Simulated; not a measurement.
## AlP, space group P6_3mc: a Delta-SCF excitation, step by step

Program: the DFT code, driven from Python.

Run as a notebook:

In [1]:
```python
from dataclasses import dataclass
import warnings

import dft as az


@dataclass
class Settings:
    functional: str = "pbesol"
    kgrid: tuple[int, ...] = (1, 1, 1)
    smearing: str = "fermi_dirac"
    smearing_width: float = 0.01
    n_empty: int = 6
```

In [2]:
```python
opts = Settings()
```

In [3]:
```python
warnings.simplefilter("ignore", az.DeckWarning)
```

In [4]:
```python
structure = (
    az.Lattice.of([3.86348, 0.0, 0.0], [-1.93174, 3.34587, 0.0], [0.0, 0.0, 6.34144])
    .atom("Al", [1 / 3, 2 / 3, 7e-05])
    .atom("Al", [2 / 3, 1 / 3, 0.50007])
    .atom("P", [1 / 3, 2 / 3, 0.37493])
    .atom("P", [2 / 3, 1 / 3, 0.87493])
)

ground = (
    structure.calculation()
    .functional(opts.functional)
    .kpoints(*opts.kgrid)
    .occupations(opts.smearing, width=opts.smearing_width)
    .scf(extra_bands=opts.n_empty)
    .band_table()
)
excited = ground.excitation(hole_k=0, hole_band="v1", hole_track="overlap", particle_k=0, particle_band="c1", particle_track="overlap")
low, high = ground.run(threads=1).report, excited.run(threads=1).report
share = low["kweights"][0]
top = round(low["n_electrons"] / 2)
print("Kohn-Sham gap at the first k-point:", round(low["eigenvalues_ev"][0][top] - low["eigenvalues_ev"][0][top - 1], 3), "eV")
print("energy difference per cell:", round(high["lagrangian_ev"] - low["lagrangian_ev"], 4), "eV; weight of the point", round(share, 4))
print("per electron moved:", round((high["lagrangian_ev"] - low["lagrangian_ev"]) / share, 3), "eV")
```
```text
RunWarning: ΔSCF hole: seed band 7 (bands are counted from 0) lies in a 2-fold degenerate manifold [6, 7] at 1.0e-4 eV resolution, on a gap of 1.36e-1 eV certified (the least, over the bands outside them, of the distance in energy less both bands' residual norms) and a largest residual norm of 1.63e-6 eV — constrained occupation is ambiguous
RunWarning: ΔSCF hole (k=0): cluster selection [5, 6, 7], counted from 0, overshoots the anchor rank 2 — it holds more bands than the level has, and the excitation is spread over them until it fits. The followed level could not be told apart from these bands; if that still stands when the run converges, tighten [...]
Kohn-Sham gap at the first k-point: 1.886 eV
energy difference per cell: 1.9571 eV; weight of the point 1.0
per electron moved: 1.957 eV
```

Caveats:
- Semilocal gaps usually lie well under measured ones.
- The computed bands are complete only to about 3.8 eV above the Fermi level.
- Energy and stress may still move on a finer k-point mesh.
- The structure comes from a database of computed cells and needn't be a stable or known phase.
- Gaps and levels are Kohn-Sham values on a finite set of k-points.
- Warnings are shown shortened and without file and line.
- One k-point of a small cell stands for a dense array of excitations, so this isn't the optical gap of the solid.
- The script silences the warnings on its input, which a real study should read.
- Run time: 1.7 s on 1 thread of Arm Neoverse V1, on a shared host, peak memory 0.33 GiB.

(Lines on the test bed's own set-up are left out of the output.)
